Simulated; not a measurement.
## NbRu under changes of volume

One of the cells (15.210 Å³/atom); the others are scaled copies at fixed shape and fractional positions:

```
Ru Nb
1.0
     3.00000    0.00000    0.00000
     0.00000    3.00000    0.00000
     0.00000    0.00000    3.38000
Ru Nb
1 1
Cartesian
  1.5000 1.5000 1.6900
  0.0000 0.0000 0.0000
```

```yaml
Program: an electronic-structure code
Functional: LDA
Potentials_or_basis: built-in PAW
Cutoff: "420 eV (not typed: the program's choice for these potentials)"
k_mesh: 9 × 9 × 8
Occupations: fermi-dirac, width 0.05 eV
Spin: no spin polarisation
```

```tsv
volume (Å³/atom)	energy over the lowest point (meV/atom)	pressure (GPa)
14.297	?	?
14.602	19.53	11.3
14.906	4.21	5.2
15.210	0.00	-0.4
15.514	5.78	-5.4
15.818	20.56	-10.0
16.123	43.48	-14.0
```

Q: What does the run at 14.297 Å³/atom give?

A: Energy over the lowest point 47.17 meV/atom; pressure 18.2 GPa.

Worked out: A Birch-Murnaghan fit of order 3 (a polynomial in V^(-2/3)) to the other rows has its minimum at 15.18 Å³/atom with B0 = V·E''(V) = 265 GPa and B' = 4.3 at fixed shape and positions, which overstates the stiffness. It gives 47.35 meV/atom at 14.297 Å³/atom, against the run's 47.17, and -dE/dV = 18.1 GPa, against 18.2.

Energies are extrapolated to zero smearing.

Caveats: the PAW data sets come from PBE, with cores solved anew for the run's functional, which leaves a small shift of forces and pressure.

Run times: 7 timed runs behind this (LDA single point; inputs of 2 atoms) took 1.2 to 2 s of wall time each (median 1.5 s), on 2 threads of Intel Xeon at 2.7 GHz. Launch command: `dft run input.yaml --threads 2 --pin off --max-ram 5632MiB --backend cpu --events-out ev --progress --plain --runs-dir out`. The hosts were shared with other jobs. The program was a development build.
